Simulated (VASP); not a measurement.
# Te2W (P2_1/m) in VASP: notebook

Runs on Te2W. Level: PBE+D3(BJ). Tasks: single point.

Everything below comes from runs of VASP 6.6.1. Logs are shortened: lines on timing, memory, paths and dates and some standing lists are left out, and cuts for length are marked.

**1. The cell of the first run**

It takes space group P2_1/m (No. 11, monoclinic). Conventional cell: a = 3.336 Å, b = 13.743 Å, c = 3.460 Å, α = 90.00°, β = 118.83°, γ = 90.00°. Te (site symmetry 1) is surrounded by 3 W at 2.67 to 2.72 Å. W (site symmetry m) is surrounded by 6 Te at 2.67 to 2.72 Å.

The cell comes from a database or a generator and needn't be the stable form of this composition.

**2. Single point, PBE+D3(BJ) (mode 4 frozen in at -0.437 Å, normal strain along x -0.0467)**

INCAR reads:

```
PREC = Accurate
ENCUT = 520
EDIFF = 1E-7
ISMEAR = 0
SIGMA = 0.05
LREAL = F
LASPH = T
NELM = 100
ALGO = Normal
ISIF = 2
LWAVE = F
LCHARG = F
GGA = PE
IVDW = 12
NBANDS = 35
```

KPOINTS reads:

```
regular mesh
0
Gamma
  6 6 1
```

POSCAR reads:

```
Te2W
1.0
    3.3364321011      0.0000000000      0.0000000000
   -1.6682160506      3.0309818080      0.0000000000
    0.0000000000      0.0000000000     13.7432108610
Te W
4 2
Direct
    0.2087751091      0.6666666667      0.8828349684
    0.7912248909      0.3333333333      0.1171650316
    0.7912248909      0.3333333333      0.3828349684
    0.2087751091      0.6666666667      0.6171650316
    0.4581948882      0.6666666667      0.2500000000
    0.5418051118      0.3333333333      0.7500000000
```

Potentials or basis: VASP PAW PBE potentials, release 64 (Te, W_sv).

Run with:

```bash
cat potpaw_PBE.64/Te/POTCAR potpaw_PBE.64/W_sv/POTCAR > POTCAR
mpirun -np 1 vasp_std > vasp.out
```

OUTCAR:

```text
PREC = Accurate
   ENCUT = 520
   EDIFF = 1E-7
   ISMEAR = 0
   LREAL = F
   LASPH = T
   NELM = 100
   ISIF = 2
   GGA = PE
   IVDW = 12
 IVDW          = 12

 ion  position               nearest neighbor table
   1  0.209  0.667  0.883-   6 2.67   6 2.67   6 2.72   2 3.48   4 3.65
   2  0.791  0.333  0.117-   5 2.67   5 2.67   5 2.72   1 3.48   3 3.65
   3  0.791  0.333  0.383-   5 2.67   5 2.67   5 2.72   4 3.48   2 3.65
   4  0.209  0.667  0.617-   6 2.67   6 2.67   6 2.72   3 3.48   1 3.65
   5  0.458  0.667  0.250-   2 2.67   3 2.67   2 2.67   3 2.67   2 2.72   3 2.72
   6  0.542  0.333  0.750-   1 2.67   4 2.67   1 2.67   4 2.67   1 2.72   4 2.72

  LATTYP: Found a base centered orthorhombic cell.
 ALAT       =     3.3364321011
 B/A-ratio  =     1.8169000394
 C/A-ratio  =     4.1191339864

  Lattice vectors:

 A1 = (   1.6682160506,  -3.0309818080,   0.0000000000)
 A2 = (   1.6682160505,   3.0309818080,   0.0000000000)
 A3 = (   0.0000000000,   0.0000000000,  13.7432108610)

Analysis of symmetry for initial positions (statically):
=====================================================================
 Subroutine PRICEL returns:
 Original cell was already a primitive cell.

 Routine SETGRP: Setting up the symmetry group for a
 base centered orthorhombic supercell.

 Subroutine GETGRP returns: Found  4 space group operations
 (whereof  2 operations were pure point group operations)
 out of a pool of  8 trial point group operations.

The static configuration has the point symmetry S_2 .
 The point group associated with its full space group is C_2h.

Analysis of symmetry for dynamics (positions and initial velocities):
=====================================================================
 Subroutine PRICEL returns:
 Original cell was already a primitive cell.

 Routine SETGRP: Setting up the symmetry group for a
 base centered orthorhombic supercell.

 Subroutine GETGRP returns: Found  4 space group operations
 (whereof  2 operations were pure point group operations)
 out of a pool of  8 trial point group operations.

The dynamic configuration has the point symmetry S_2 .
 The point group associated with its full space group is C_2h.

 Subroutine INISYM returns: Found  4 space group operations
[... 98 lines left out ...]
   ENCUT  =  520.0 eV  38.22 Ry    6.18 a.u.   6.20  6.43 25.55*2*pi/ulx,y,z
   NELM   =    100;   NELMIN=  2; NELMDL= -5     # of ELM steps
   EDIFF  = 0.1E-06   stopping-criterion for ELM
   LREAL  =      F    real-space projection
   EDIFFG = 0.1E-05   stopping-criterion for IOM
   NSW    =      0    number of steps for IOM
   IBRION =     -1    ionic relax: 0-MD 1-quasi-New 2-CG
   NFREE  =      0    steps in history (QN), initial steepest desc. (CG)
   ISIF   =      2    stress and relaxation
   ISYM   =      2    0-nonsym 1-usesym 2-fastsym
   POTIM  = 0.5000    time-step for ionic-motion
   TEBEG  =    0.0;   TEEND  =   0.0 temperature during run
   PSTRESS=    0.0 pullay stress
   NELECT =      52.0000    total number of electrons
   NUPDOWN=      -1.0000    fix difference up-down
   EMIN   =  10.00;   EMAX   =-10.00  energy-range for DOS
   EFERMI =   0.00;   METHOD = LEGACY
   ISMEAR =     0;   SIGMA  =   0.05  broadening in eV -4-tet -1-fermi 0-gaus
   EFERMI_NEDOS =   21; number of points for ismear=-14 and -15
   IALGO  =     38    algorithm
   IMIX   =      4    mixing-type and parameters
     AMIX     =   0.40;   BMIX     =  1.00
     AMIX_MAG =   1.60;   BMIX_MAG =  1.00
  volume/ion in A,a.u.               =      23.16       156.31
  Fermi-wavevector in a.u.,A,eV,Ry     =   1.179663  2.229240 18.933937  1.391605
  Thomas-Fermi vector in A             =   2.315970
   LORBIT       =      0    0 simple, 1 ext, 2 COOP (PROOUT), +10 PAW based schemes
   GGA     = PE    functional components
   LHFCALC =     F    Hartree Fock is set to
   AEXX    =    0.0000 exact exchange contribution
   IVDW    =    12    specifies the selected vdW correction
   LEPSILON=     F    determine dielectric tensor
   LRPA    =     F    only Hartree local field effects (RPA)
 non-spin polarized calculation
 Gauss-broadening in eV      SIGMA  =   0.05
  energy-cutoff  :      520.00
  volume of cell :      138.98
 maximum number of plane-waves:      3783
 NGX is ok and might be reduce to    28
   NGX = 13   NGY = 13   NGZ = 51

 number of electron      51.9999999 magnetization

 Free energy of the ion-electron system (eV)
  ---------------------------------------------------
  ext. energy  EPLUGINS =         0.00000000
  ---------------------------------------------------
  free energy    TOTEN  =       -38.07679438 eV

  energy without entropy =      -38.07679438  energy(sigma->0) =      -38.07679438

 E-fermi :   9.4594     XC(G=0): -10.9178

 val. band max:        9.0801212021   @ k =   0.0000   0.5000   0.0000
 cond. band min:       9.8454599134   @ k =   0.1667  -0.3333   0.0000
 fundamental gap:      0.7653387114
 Fermi energy:         9.4594137257

 k-point     1 :       0.0000    0.0000    0.0000
  band No.  band energies     occupation
      1     -64.8269      2.00000
      2     -64.8269      2.00000
      3     -29.1382      2.00000
      4     -29.1382      2.00000
      5     -29.0295      2.00000
      6     -29.0295      2.00000
[... 749 lines left out ...]
     34      13.2603      0.00000
     35      13.2719      0.00000

------------------------ aborting loop because EDIFF is reached ----------------------------------------

 Edisp (eV)   -3.45283

 E8    (eV) :    -1.6313

  FORCE on cell =-STRESS in cart. coord.  units (eV):
  Direction    XX          YY          ZZ          XY          YZ          ZX
  --------------------------------------------------------------------------------------
  -------------------------------------------------------------------------------------
  Total       8.97216     2.43037     6.31195     0.34263     0.00000     0.00000
  in kB     103.43169    28.01748    72.76464     3.94985     0.00000     0.00000
  external pressure =       68.07 kB  Pullay stress =        0.00 kB

 VOLUME and BASIS-vectors are now :
 -----------------------------------------------------------------------------
  energy-cutoff  :      520.00
  volume of cell :      138.98
      direct lattice vectors                 reciprocal lattice vectors
     3.336432101  0.000000000  0.000000000     0.299721370  0.164963049  0.000000000
    -1.668216051  3.030981808  0.000000000     0.000000000  0.329926098  0.000000000
     0.000000000  0.000000000 13.743210861     0.000000000  0.000000000  0.072763200

 POSITION                                       TOTAL-FORCE (eV/Angst)
 -----------------------------------------------------------------------------------
     -0.41558      2.02065     12.13299         0.104578      0.323355      0.296324
      2.08380      1.01033      1.61022        -0.104578     -0.323355     -0.296324
      2.08380      1.01033      5.26138        -0.104578     -0.323355      0.296324
     -0.41558      2.02065      8.48183         0.104578      0.323355     -0.296324
      0.41659      2.02065      3.43580        -0.165255      0.365626      0.000000
      1.25162      1.01033     10.30741         0.165255     -0.365626      0.000000
 -----------------------------------------------------------------------------------
    total drift:                                0.000000     -0.000000      0.000000

  FREE ENERGIE OF THE ION-ELECTRON SYSTEM (eV)
  ---------------------------------------------------
  free  energy   TOTEN  =       -41.5296242439 eV

  energy  without entropy=      -41.5296242439  energy(sigma->0) =      -41.52962424
```

OSZICAR:

```text
N       E                     dE             d eps       ncg     rms          rms(c)
DAV:   1     0.478820804097E+03    0.47882E+03   -0.26493E+04  1552   0.140E+03
DAV:   2    -0.104606836073E+02   -0.48928E+03   -0.47322E+03  1652   0.365E+02
DAV:   3    -0.385904308689E+02   -0.28130E+02   -0.27679E+02  1714   0.823E+01
DAV:   4    -0.392960188350E+02   -0.70559E+00   -0.70244E+00  1698   0.132E+01
DAV:   5    -0.393135182945E+02   -0.17499E-01   -0.17489E-01  1782   0.223E+00    0.301E+01
DAV:   6    -0.383682378515E+02    0.94528E+00   -0.31053E+00  1624   0.103E+01    0.129E+01
DAV:   7    -0.382208568359E+02    0.14738E+00   -0.18817E+00  1472   0.563E+00    0.431E+00
DAV:   8    -0.380761834617E+02    0.14467E+00   -0.43602E-01  1509   0.359E+00    0.245E+00
DAV:   9    -0.380802055115E+02   -0.40220E-02   -0.77185E-02  1686   0.124E+00    0.138E+00
DAV:  10    -0.380770032304E+02    0.32023E-02   -0.25452E-02  1576   0.983E-01    0.572E-01
DAV:  11    -0.380768202366E+02    0.18299E-03   -0.18031E-03  1559   0.260E-01    0.128E-01
DAV:  12    -0.380768051258E+02    0.15111E-04   -0.84062E-05  1766   0.508E-02    0.129E-01
DAV:  13    -0.380767980383E+02    0.70874E-05   -0.32483E-05  1542   0.302E-02    0.591E-02
DAV:  14    -0.380767958528E+02    0.21855E-05   -0.79118E-06  1678   0.154E-02    0.280E-02
DAV:  15    -0.380767949909E+02    0.86192E-06   -0.91711E-07  1727   0.521E-03    0.176E-02
DAV:  16    -0.380767942852E+02    0.70562E-06   -0.91375E-07  1659   0.526E-03    0.258E-03
DAV:  17    -0.380767943824E+02   -0.97151E-07   -0.51904E-08   820   0.123E-03
   1 F= -.41529624E+02 E0= -.41529624E+02  d E =-.130928E-27
```

stdout:

```text
POSCAR found type information on POSCAR TeW
 POSCAR found :  2 types and       6 ions
 scaLAPACK will be used
 LDA part: xc-table for (Slater+PW92), standard interpolation
 POSCAR, INCAR and KPOINTS ok, starting setup
 FFT: planning ... GRIDC
 FFT: planning ... GRID_SOFT
 FFT: planning ... GRID
 WAVECAR not read
 entering main loop
```

It took 80 s on 1 thread of Intel Xeon Platinum 8488C (Sapphire Rapids), shared host; peak memory 0.32 GiB.

Results:

```yaml
Free_energy: -41.5296 eV
Pressure: 6.8 GPa
Largest_force: 0.451 eV/Å
Band_gap_on_the_k_mesh: 0.77 eV, indirect (least direct gap 1.19 eV)
Dispersion_energy_per_atom: -0.575 eV
```

Forces on the atoms (eV/Å):
```
Te   0.105  0.323  0.296
Te  -0.105 -0.323 -0.296
Te  -0.105 -0.323  0.296
Te   0.105  0.323 -0.296
W   -0.165  0.366  0.000
W    0.165 -0.366  0.000
```

Caveat: the k mesh is coarse (spacing up to 0.46 Å⁻¹), so the values aren't converged; spin-orbit coupling is left out, which moves the levels of the heavy elements; an odd mesh through Γ misses points on the zone boundary, where band edges often lie.

**3. Single point, PBE+D3(BJ) (mode 4 frozen in at -0.291 Å, normal strain along x -0.0467)**

INCAR reads:

```
SYSTEM = Te2W
PREC = Accurate ; ENCUT = 520
EDIFF = 1E-6 ; ISMEAR = 0
SIGMA = 0.05 ; LREAL = .False.
LASPH = .True. ; NELM = 100
ALGO = Normal ; ISIF = 2
LWAVE = .False. ; LCHARG = .False.
GGA = PE ; IVDW = 12
NBANDS = 35
```

KPOINTS reads:

```
Automatic mesh
0
Gamma
  6 6 1
  0 0 0
```

POSCAR reads:

```
Te2W
1.0
    3.3364321011      0.0000000000      0.0000000000
   -1.6682160506      3.0309818080      0.0000000000
    0.0000000000      0.0000000000     13.7432108610
Te W
4 2
Direct
    0.2503040182      0.6666666667      0.8828349684
    0.7496959818      0.3333333333      0.1171650316
    0.7496959818      0.3333333333      0.3828349684
    0.2503040182      0.6666666667      0.6171650316
    0.4165648458      0.6666666667      0.2500000000
    0.5834351542      0.3333333333      0.7500000000
```

Potentials or basis: VASP PAW PBE potentials, release 64 (Te, W_sv).

Run with:

```bash
cat potpaw_PBE.64/Te/POTCAR potpaw_PBE.64/W_sv/POTCAR > POTCAR
mpirun -np 1 vasp_std > vasp.out
```

OUTCAR:

```text
SYSTEM = Te2W
   PREC = Accurate
   ENCUT = 520
   EDIFF = 1E-6
   ISMEAR = 0
   LREAL = .False.
   LASPH = .True.
   NELM = 100
   ISIF = 2
   GGA = PE
   IVDW = 12
 IVDW          = 12

 ion  position               nearest neighbor table
   1  0.250  0.667  0.883-   6 2.67   6 2.67   6 2.72   2 3.55   4 3.65
   2  0.750  0.333  0.117-   5 2.67   5 2.67   5 2.72   1 3.55   3 3.65
   3  0.750  0.333  0.383-   5 2.67   5 2.67   5 2.72   4 3.55   2 3.65
   4  0.250  0.667  0.617-   6 2.67   6 2.67   6 2.72   3 3.55   1 3.65
   5  0.417  0.667  0.250-   2 2.67   3 2.67   2 2.67   3 2.67   2 2.72   3 2.72
   6  0.583  0.333  0.750-   1 2.67   4 2.67   1 2.67   4 2.67   1 2.72   4 2.72

  LATTYP: Found a base centered orthorhombic cell.
 ALAT       =     3.3364321011
 B/A-ratio  =     1.8169000394
 C/A-ratio  =     4.1191339864

  Lattice vectors:

 A1 = (   1.6682160506,  -3.0309818080,   0.0000000000)
 A2 = (   1.6682160505,   3.0309818080,   0.0000000000)
 A3 = (   0.0000000000,   0.0000000000,  13.7432108610)

Analysis of symmetry for initial positions (statically):
=====================================================================
 Subroutine PRICEL returns:
 Original cell was already a primitive cell.

 Routine SETGRP: Setting up the symmetry group for a
 base centered orthorhombic supercell.

 Subroutine GETGRP returns: Found  4 space group operations
 (whereof  2 operations were pure point group operations)
 out of a pool of  8 trial point group operations.

The static configuration has the point symmetry S_2 .
 The point group associated with its full space group is C_2h.

Analysis of symmetry for dynamics (positions and initial velocities):
=====================================================================
 Subroutine PRICEL returns:
 Original cell was already a primitive cell.

 Routine SETGRP: Setting up the symmetry group for a
 base centered orthorhombic supercell.

[... 131 lines left out ...]
  Thomas-Fermi vector in A             =   2.315970
   LORBIT       =      0    0 simple, 1 ext, 2 COOP (PROOUT), +10 PAW based schemes
   GGA     = PE    functional components
   LHFCALC =     F    Hartree Fock is set to
   AEXX    =    0.0000 exact exchange contribution
   IVDW    =    12    specifies the selected vdW correction
   LEPSILON=     F    determine dielectric tensor
   LRPA    =     F    only Hartree local field effects (RPA)
 non-spin polarized calculation
 Gauss-broadening in eV      SIGMA  =   0.05
  energy-cutoff  :      520.00
  volume of cell :      138.98
 maximum number of plane-waves:      3783
 NGX is ok and might be reduce to    28
   NGX = 13   NGY = 13   NGZ = 51

 number of electron      51.9999999 magnetization

 Free energy of the ion-electron system (eV)
  ---------------------------------------------------
  ext. energy  EPLUGINS =         0.00000000
  ---------------------------------------------------
  free energy    TOTEN  =       -38.17458434 eV

  energy without entropy =      -38.17458434  energy(sigma->0) =      -38.17458434

 E-fermi :   9.4112     XC(G=0): -10.9229

 val. band max:        9.1637825838   @ k =   0.0000   0.5000   0.0000
 cond. band min:       9.8374147512   @ k =   0.1667  -0.3333   0.0000
 fundamental gap:      0.6736321674
 Fermi energy:         9.4112321710

 k-point     1 :       0.0000    0.0000    0.0000
  band No.  band energies     occupation
      1     -64.8379      2.00000
      2     -64.8379      2.00000
      3     -29.1479      2.00000
      4     -29.1479      2.00000
      5     -29.0420      2.00000
      6     -29.0420      2.00000
[... 749 lines left out ...]
     34      13.0994      0.00000
     35      13.4735      0.00000

------------------------ aborting loop because EDIFF is reached ----------------------------------------

 Edisp (eV)   -3.45221

 E8    (eV) :    -1.6308

  FORCE on cell =-STRESS in cart. coord.  units (eV):
  Direction    XX          YY          ZZ          XY          YZ          ZX
  --------------------------------------------------------------------------------------
  -------------------------------------------------------------------------------------
  Total       9.00323     2.19319     5.43039     0.28916     0.00000     0.00000
  in kB     103.78989    25.28326    62.60195     3.33346     0.00000     0.00000
  external pressure =       63.89 kB  Pullay stress =        0.00 kB

 VOLUME and BASIS-vectors are now :
 -----------------------------------------------------------------------------
  energy-cutoff  :      520.00
  volume of cell :      138.98
      direct lattice vectors                 reciprocal lattice vectors
     3.336432101  0.000000000  0.000000000     0.299721370  0.164963049  0.000000000
    -1.668216051  3.030981808  0.000000000     0.000000000  0.329926098  0.000000000
     0.000000000  0.000000000 13.743210861     0.000000000  0.000000000  0.072763200

 POSITION                                       TOTAL-FORCE (eV/Angst)
 -----------------------------------------------------------------------------------
     -0.27702      2.02065     12.13299         0.088113      0.268080      0.386140
      1.94524      1.01033      1.61022        -0.088113     -0.268080     -0.386140
      1.94524      1.01033      5.26138        -0.088113     -0.268080      0.386140
     -0.27702      2.02065      8.48183         0.088113      0.268080     -0.386140
      0.27770      2.02065      3.43580        -0.134623      0.382639      0.000000
      1.39052      1.01033     10.30741         0.134623     -0.382639      0.000000
 -----------------------------------------------------------------------------------
    total drift:                                0.000000      0.000000      0.000000

  FREE ENERGIE OF THE ION-ELECTRON SYSTEM (eV)
  ---------------------------------------------------
  free  energy   TOTEN  =       -41.6267979881 eV

  energy  without entropy=      -41.6267979881  energy(sigma->0) =      -41.62679799
```

stdout:

```text
POSCAR found type information on POSCAR TeW
 POSCAR found :  2 types and       6 ions
 scaLAPACK will be used
 LDA part: xc-table for (Slater+PW92), standard interpolation
 POSCAR, INCAR and KPOINTS ok, starting setup
 FFT: planning ... GRIDC
 FFT: planning ... GRID_SOFT
 FFT: planning ... GRID
 WAVECAR not read
 entering main loop
```

Wall time 72 s (1 thread of Intel Xeon Platinum 8488C (Sapphire Rapids), shared host); peak memory 0.32 GiB.

What came out:

* Free energy: -41.6268 eV
* Pressure: 6.4 GPa
* Largest force: 0.478 eV/Å
* Band gap on the k mesh: 0.67 eV, indirect (least direct gap 1.14 eV)
* Dispersion energy per atom: -0.575 eV

Forces on the atoms (eV/Å):
```
Te   0.088  0.268  0.386
Te  -0.088 -0.268 -0.386
Te  -0.088 -0.268  0.386
Te   0.088  0.268 -0.386
W   -0.135  0.383  0.000
W    0.135 -0.383  0.000
```

Caveat: the k mesh is coarse (spacing up to 0.46 Å⁻¹), so the values aren't converged; spin-orbit coupling is left out, which moves the levels of the heavy elements; an odd mesh through Γ misses points on the zone boundary, where band edges often lie.
